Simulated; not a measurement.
Crystal: Sc.

```xyz
2
Lattice="3.3090 0.0000 0.0000 -1.6545 2.8657 0.0000 0.0000 0.0000 5.2733" Properties=species:S:1:pos:R:3 pbc="T T T"
Sc    1.6545    0.9552    3.9550
Sc    0.0000    1.9105    1.3183
```

Base run:

| Quantity | Value |
| --- | --- |
| Program | unnamed code |
| Functional | PBE |
| Potentials or basis | all-electron LAPW, scalar-relativistic |
| Cutoff | 167 eV |
| Density cutoff | 668 eV |
| Basis error allowed | 0.001 eV/atom |
| k mesh | 9 × 9 × 5 |
| Occupations | fermi-dirac, width 0.05 eV |
| Spin | no spin polarisation |

Its results: pressure -0.7 GPa.

After a change of settings the same cell gave: pressure -0.1 GPa. Which change was it?
A. functional from PBE to PBEsol; potentials or basis from all-electron LAPW, scalar-relativistic to all-electron PAW datasets made for the crystal
B. functional from PBE to r2SCAN
C. functional from PBE to PBEsol; hubbard terms from none to Sc d U = 4.3 eV
D. functional from PBE to PBEsol

B.

Not every run made on this cell is shown here.

Timing: 12 timed runs behind this (inputs of 2 atoms) took 5.9 to 17 s of wall time each (median 6.8 s), on one thread of Arm Neoverse V2 or Intel Xeon at 2.7 GHz. Of these: PBE single point, 5.9 s; PBEsol+U band structure, 17 s. Each time covers all that its run computed. The hosts were shared, and the program was a development build.
